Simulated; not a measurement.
Input and command of a calculation (plane waves; scalar-relativistic PAW potentials unless the input names others):

```yaml
crystal:
  lattice:
    - [2.4652678656, 0.0, 0.0]
    - [-1.2326339328, 2.1349845987, 0.0]
    - [0.0, 0.0, 46.3276891475]
  atoms:
    - { symbol: C, position: [0.0, 0.0, 0.1834861472] }
    - { symbol: C, position: [0.3333333334, 0.6666666667, 0.1834755878] }
    - { symbol: C, position: [0.0, 0.0, 0.2569717592] }
    - { symbol: C, position: [0.6666666667, 0.3333333333, 0.2569823185] }
    - { symbol: C, position: [0.4328181963, 0.8656363925, 0.7019516141] }
    - { symbol: C, position: [0.0995072402, 0.1990144805, 0.7019538411] }
    - { symbol: C, position: [-0.0676607235, -0.1353214471, 0.772689694] }
    - { symbol: C, position: [0.6029173964, 0.2058347928, 0.7726857866] }
    - { symbol: O, position: [0.7676675573, 0.5353351146, 0.7995674239] }
basis:
  ecutwfc: "50 eV"
kpoints:
  mp_grid: { grid: [12, 12, 1] }
hamiltonian:
  xc: pbe
  dispersion: d3bj
scf:
  occupations: { method: gaussian, width: 0.1 }
  max_iter: 75
output:
  forces: true
  eigenvalues: true
efield:
  axis: 3
  dipole_correction: true
  ramp_width: 0.04
```

```bash
dft run input.yaml --threads 2 --pin off --max-ram 5120MiB --backend cpu --events-out ev --progress --plain --runs-dir out
```

Abridged log:
```
Basis set: ecut = 50 eV, 239 PW (Γ), exchange–correlation on 16×16×216 points (8 copies of the dense FFT grid, shifted against one another)
Bands: 28, of which v1, the nominal top of the filled ones, is band 19 counted from 1 (18 counted from 0)
Symmetry: 2 space group operations
k-points: 43 of 144 (time reversal used)
SCF iter   1: F=—  HF=-2387.415796 eV  |F-HF|=—  |Δ(HF+E_count)|=         —  Δρ=2.63e-1  dr2=1.89e3  ethr=1.77e-3  p=-0.206 e·Å  D=-1.53e-1 V/Å  ΔV_dip=7.09 eV  dr2_dipole=3.24e3  V_vac-E_F(+/−)=2.38/-4.70 eV  ⟨swp⟩=14.7  Hψ=10744  notcnv=0  defer=14
efield: sawtooth ramp at fractional position 0.4595 (placed from the atoms, in the widest stretch of the axis that holds none; the zero of the levels goes with the place), width 0.0400; the density the first Hamiltonian is built on has a dipole p = -0.206 e·Å; the dipole correction subtracts the counter field D = -1.53e-1 V/Å, which shifts the + side's vacuum level by +7.09 eV against the − side's; the planar-averaged density in the ramp window peaks in size at 4.0e-5 e/Å³
SCF iter   2: F=—  HF=-2291.570214 eV  |F-HF|=—  |Δ(HF+E_count)|=    9.58e1  Δρ=5.03e-2  dr2=1.09e2  ethr=1.77e-3  p=0.150 e·Å  D=1.12e-1 V/Å  ΔV_dip=-5.17 eV  dr2_dipole=1.50e2  V_vac-E_F(+/−)=-1.48/3.92 eV  ⟨swp⟩=10.2  Hψ=6671  notcnv=0  defer=129
SCF iter   3: F=—  HF=-2288.062683 eV  |F-HF|=—  |Δ(HF+E_count)|=    3.51e0  Δρ=2.26e-2  dr2=2.76e1  ethr=1.77e-3  p=0.168 e·Å  D=1.25e-1 V/Å  ΔV_dip=-5.79 eV  dr2_dipole=1.33e1  V_vac-E_F(+/−)=5.57/9.77 eV  ⟨swp⟩=12.0  Hψ=7163  notcnv=0  defer=163
SCF iter   4: F=—  HF=-2288.352218 eV  |F-HF|=—  |Δ(HF+E_count)|=   2.90e-1  Δρ=1.08e-2  dr2=7.13e0  ethr=1.77e-3  p=0.615 e·Å  D=4.56e-1 V/Å  ΔV_dip=-21.13 eV  dr2_dipole=3.20e0  V_vac-E_F(+/−)=13.03/34.25 eV  ⟨swp⟩=12.5  Hψ=6237  notcnv=0  defer=166
SCF iter   5: F=—  HF=-2286.981927 eV  |F-HF|=—  |Δ(HF+E_count)|=    1.37e0  Δρ=4.85e-3  dr2=1.72e0  ethr=1.77e-3  p=0.480 e·Å  D=3.56e-1 V/Å  ΔV_dip=-16.52 eV  dr2_dipole=1.05e0  V_vac-E_F(+/−)=10.35/26.83 eV  ⟨swp⟩=7.7  Hψ=3501  notcnv=0  defer=144
SCF iter   6: F=—  HF=-2286.471287 eV  |F-HF|=—  |Δ(HF+E_count)|=   5.11e-1  Δρ=3.22e-3  dr2=5.14e-1  ethr=1.77e-3  p=0.219 e·Å  D=1.63e-1 V/Å  ΔV_dip=-7.54 eV  dr2_dipole=8.22e-1  V_vac-E_F(+/−)=9.79/17.46 eV  ⟨swp⟩=5.4  Hψ=2695  notcnv=0  defer=139
SCF iter   7: F=—  HF=-2286.386181 eV  |F-HF|=—  |Δ(HF+E_count)|=   8.51e-2  Δρ=2.96e-3  dr2=5.15e-1  ethr=1.35e-3  p=0.196 e·Å  D=1.46e-1 V/Å  ΔV_dip=-6.74 eV  dr2_dipole=7.74e-1  V_vac-E_F(+/−)=6.79/13.55 eV  ⟨swp⟩=4.1  Hψ=2173  notcnv=0  defer=136
SCF iter   8: F=—  HF=-2286.342192 eV  |F-HF|=—  |Δ(HF+E_count)|=   4.40e-2  Δρ=1.36e-3  dr2=2.57e-1  ethr=1.35e-3  p=0.220 e·Å  D=1.64e-1 V/Å  ΔV_dip=-7.58 eV  dr2_dipole=7.06e-1  V_vac-E_F(+/−)=5.59/13.17 eV  ⟨swp⟩=4.5  Hψ=2404  notcnv=0  defer=134
   ...
SCF iter  15: F=—  HF=-2286.271924 eV  |F-HF|=—  |Δ(HF+E_count)|=   7.81e-5  Δρ=7.35e-5  dr2=1.09e-4  ethr=5.78e-6  p=0.019 e·Å  D=1.40e-2 V/Å  ΔV_dip=-0.65 eV  dr2_dipole=4.89e-6  V_vac-E_F(+/−)=8.47/9.22 eV  ⟨swp⟩=1.4  Hψ=1110  notcnv=0  defer=126
SCF iter  16: F=—  HF=-2286.271946 eV  |F-HF|=—  |Δ(HF+E_count)|=   2.21e-5  Δρ=3.14e-5  dr2=3.66e-5  ethr=2.87e-7  p=0.018 e·Å  D=1.36e-2 V/Å  ΔV_dip=-0.63 eV  dr2_dipole=2.83e-5  V_vac-E_F(+/−)=8.49/9.22 eV  ⟨swp⟩=2.3  Hψ=1698  notcnv=0  defer=126
SCF iter  17: F=—  HF=-2286.285141 eV  |F-HF|=—  |Δ(HF+E_count)|=   1.32e-2  Δρ=1.30e-4  dr2=4.65e-5  ethr=9.63e-8  p=0.018 e·Å  D=1.35e-2 V/Å  ΔV_dip=-0.63 eV  dr2_dipole=1.35e-7  V_vac-E_F(+/−)=8.49/9.22 eV  ⟨swp⟩=4.5  Hψ=3083  notcnv=0  defer=126
SCF iter  18: F=—  HF=-2286.285141 eV  |F-HF|=—  |Δ(HF+E_count)|=   7.23e-7  Δρ=1.03e-4  dr2=3.18e-5  ethr=9.63e-8  p=0.018 e·Å  D=1.34e-2 V/Å  ΔV_dip=-0.62 eV  dr2_dipole=1.29e-6  V_vac-E_F(+/−)=8.50/9.21 eV  ⟨swp⟩=1.0  Hψ=1083  notcnv=0  defer=126
SCF iter  19: F=—  HF=-2286.285141 eV  |F-HF|=—  |Δ(HF+E_count)|=   2.51e-7  Δρ=8.67e-5  dr2=2.22e-5  ethr=8.38e-8  p=0.018 e·Å  D=1.34e-2 V/Å  ΔV_dip=-0.62 eV  dr2_dipole=2.55e-6  V_vac-E_F(+/−)=8.50/9.21 eV  ⟨swp⟩=1.0  Hψ=1092  notcnv=0  defer=126
SCF iter  20: F=—  HF=-2286.285141 eV  |F-HF|=—  |Δ(HF+E_count)|=   1.33e-9  Δρ=6.31e-5  dr2=1.19e-5  ethr=5.84e-8  p=0.018 e·Å  D=1.34e-2 V/Å  ΔV_dip=-0.62 eV  dr2_dipole=1.73e-6  V_vac-E_F(+/−)=8.50/9.21 eV  ⟨swp⟩=1.0  Hψ=1081  notcnv=0  defer=126
SCF iter  21: F=—  HF=-2286.285141 eV  |F-HF|=—  |Δ(HF+E_count)|=   3.82e-8  Δρ=2.24e-5  dr2=1.66e-6  ethr=3.13e-8  p=0.018 e·Å  D=1.33e-2 V/Å  ΔV_dip=-0.62 eV  dr2_dipole=4.36e-7  V_vac-E_F(+/−)=8.50/9.21 eV  ⟨swp⟩=1.5  Hψ=1178  notcnv=0  defer=126
SCF iter  22: F=-2286.285141 eV  HF=-2286.285141 eV  |F-HF|=2.81e-8  |Δ(HF+E_count)|=   9.84e-8  Δρ=2.95e-6  dr2=3.09e-8  ethr=2.63e-10  p=0.018 e·Å  D=1.33e-2 V/Å  ΔV_dip=-0.62 eV  dr2_dipole=1.70e-8  V_vac-E_F(+/−)=8.50/9.21 eV  ⟨swp⟩=24.5  Hψ=12089  notcnv=0
WARN: efield: at this solve's end the planar-averaged density reaches 1.09e-3 e/Å³ inside the ramp window [0.4379, 0.5211] (bound 1e-5 e/Å³), and -5.78e-5 e/Å³ on another of its planes; by the running means of the window's planes the mean density over a ramp is at most 7.59e-4 e/Å³, which is held to the bound (the quickstart, § The vacuum guard, A window that rings); the window's nearer edge stands 8.38 Å from this solve's nearest atom along the axis. Its work functions, free energy, forces, stress, dipole, levels and responses can be off, and this figure does not tell by how much. The cell ma ...
SCF 1 converged in 22 iterations: F = -2286.285141 eV  dr2 = 3.09e-8
SCF converged after 22 iterations
Free energy (F): -2286.285141 eV
Harris-Foulkes:  -2286.285141 eV  (|F-HF|=2.81e-8)
Internal energy: -2286.282104 eV  (E = F + TS)
E sigma→0 (E₀):  -2286.283623 eV
Entropy (-TS):   -0.003037 eV (-0.337 meV/atom)
Fermi energy:    -0.997110 eV
Dipole field:    D = 0.013486 V/Å  (p = 0.018173 e·Å, saw-weighted, corrected)
Work function:   Φ+ = 8.4960 eV (in doubt: plateau slope 2.0e-1 eV/Å)   Φ− = 9.2170 eV (in doubt: plateau slope 1.7e-1 eV/Å)
Levels:          The Fermi level and band energies are counted from a zero that moves with the ramp; work functions are not
Vacuum region:   at the solve's end the planar-averaged density reaches 1.09e-3 e/Å³ inside the ramp window [0.4379, 0.5211] (bound 1e-5 e/Å³), and -5.78e-5 e/Å³ on another of its planes; by the running means of the window's planes the mean density over a ramp is at most 7.59e-4 e/Å³, which is held to the bound (the quickstart, § The vacuum guard, A window that rings)
  E_disp       = -1.036957  (pairwise vdW)
--- Forces (eV/Å), atoms counted from 1 ---
  atom   1  C      0.00000000    -0.00156186    -0.45371191
  atom   2  C      0.00000000    -0.00119449    -0.45117054
  atom   3  C      0.00000000     0.00061005     0.45873919
  atom   4  C      0.00000000     0.00429292     0.46960423
  atom   5  C      0.00000000    -0.09685772    -0.72774970
  atom   6  C      0.00000000     0.09933851    -0.72091558
  atom   7  C      0.00000000    26.17414382   -38.64926905
  atom   8  C      0.00000000   -26.14439677   -38.62461660
  atom   9  O      0.00000000    -0.03505843    78.70532267
```

**Question.** What should be changed?

**Answer.** The fault is a cutoff far too low (basis.ecutwfc: 420 → "50 eV", the first being the value of the sound run). Setting it back cures it. The log, from which this was withheld above, says: «Warning: basis.ecutwfc = 50 eV is below the records' recommended 420 eV, and the density's cutoff is lower with it unless basis.ecutrho_ratio is high enough to keep the records' density cutoff: compare with a run at a higher cutoff» The run converged all the same, with an energy at zero smearing 31.8 eV/atom above the reference's, largest force 78.705 eV/Å, no gap on the mesh, so convergence alone doesn't show that an input is right. A reference run on usual settings, whose relaxation ended at this geometry, converged, and the end of its own relaxation has largest force 0.025 eV/Å, gap on the mesh 0.03 eV.

The run took 4.2 s on 2 threads of Intel(R) Xeon(R) Processor @ 2.70GHz (shared host), peak memory 0.27 GiB.